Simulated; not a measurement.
The system is TiAu.

```
Au Ti
1.0
     3.32226    0.00000    0.00000
     0.00000    3.32226    0.00000
     0.00000    0.00000    6.10292
Au Ti
2 2
Cartesian
  1.6611 0.0000 3.9038
  0.0000 1.6611 2.1992
  1.6611 0.0000 0.8270
  0.0000 1.6611 5.2760
```

Measurements of this composition are mostly on another form, of space group No. 51.

Program: an electronic-structure code. Alike in all runs: task projected density of states; potentials or basis built-in PAW; no spin polarisation; cell as given; k mesh 5 × 5 × 3; smearing fermi-dirac 0.05 eV; the mesh is coarse, so values aren't converged.

Problem. Order these runs on this cell by their pressure, lowest first.
A. level r2SCAN; cutoff (eV) 500
B. level PBEsol; cutoff (eV) 420
C. level LDA; cutoff (eV) 420

Solution. C (-8.1 GPa), B (-3.7 GPa), A (0.0 GPa).

Caveats: all runs use coarse meshes; the PAW data sets come from PBE, with cores solved anew for the run's functional, which leaves a small shift of forces and pressure; the density of states is complete only up to the lowest level of the last band computed.

Run times: 3 timed runs behind this (inputs of 4 atoms) took 2.3 to 4.4 s of wall time each, on 2 threads of Intel Xeon Platinum 8488C (Sapphire Rapids). The hosts were shared, and the program was a development build.
